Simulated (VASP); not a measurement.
Crystal: BAsO4.

```xyz
6
Lattice="-2.2290 2.2290 3.3980 2.2290 -2.2290 3.3980 2.2290 2.2290 -3.3980" Properties=species:S:1:pos:R:3 pbc="T T T"
As    0.0000    0.0000    0.0000
O     3.2989    0.7133   -0.9514
O     1.5157    1.0699    4.3494
O    -1.0699    1.5157    2.4466
O     0.7133    1.1591    0.9514
B     0.0000    2.2290    1.6990
```

| Property | Result |
| --- | --- |
| Program | VASP 6.6.1 |
| Task | single point |
| Functional | PBE |
| Potentials or basis | VASP PAW PBE potentials, release 64 (As, O_h, B_h) |
| Cutoff | 1400 eV |
| k mesh | 9 × 9 × 9 |
| Occupations | gaussian, width 0.02 eV |
| Spin | no spin polarisation |

On this cell: pressure 11.9 GPa; largest force 2.286 eV/Å; band gap on the k mesh 5.23 eV, indirect (least direct gap 5.64 eV).

The same run follows on a disturbed copy (grid = ENCUT=1400 k=9x9x9 ISMEAR=0 SIGMA=0.02 PREC=Accurate EDIFF=1e-08 LREAL=False ADDGRID=False LASPH=True; atoms moved at random, drawn with an rms of 0.1 Å):

```
CELL_PARAMETERS angstrom
-2.22900 2.22900 3.39800
2.22900 -2.22900 3.39800
2.22900 2.22900 -3.39800
ATOMIC_POSITIONS crystal
As 0.01259 0.00862 0.00373
O 0.00206 0.59663 0.89227
O 0.86880 0.96840 0.59708
O 0.72191 0.13292 0.12078
O 0.37233 0.27264 0.38680
B 0.78855 0.25567 0.52921
```

Question: What does the disturbed cell give?

Answer: The energy moves by +352.5 meV/atom; pressure 33.7 GPa; largest force 13.710 eV/Å; band gap on the k mesh 5.84 eV, indirect (least direct gap 6.09 eV).

Forces on the atoms (eV/Å):
```
As  -0.818 -0.917 -9.789
O   -1.168  1.639 -0.639
O   -4.117 -8.898  5.975
O    2.485 -0.230 -1.931
O    4.813 10.632  7.195
B   -1.194 -2.226 -0.810
```

Stress tensor (GPa, compression positive):
```
24.39 23.70  1.90
23.70 46.67  6.11
 1.90  6.11 30.16
```

Caveats: an odd mesh through Γ misses points on the zone boundary, where band edges often lie; forces of over 1 eV/Å show positions far from the minimum, so gaps and moduli don't describe the material at rest (some runs).

Of two timed runs behind this (PBE single point; inputs of 6 atoms), the shorter needed 9.8 min of wall time and the longer 34 min, on one MPI rank of Intel Xeon 6975P-C (Granite Rapids). Launch command: `mpirun -np 1 vasp_std > vasp.out`. The hosts were shared with other jobs.
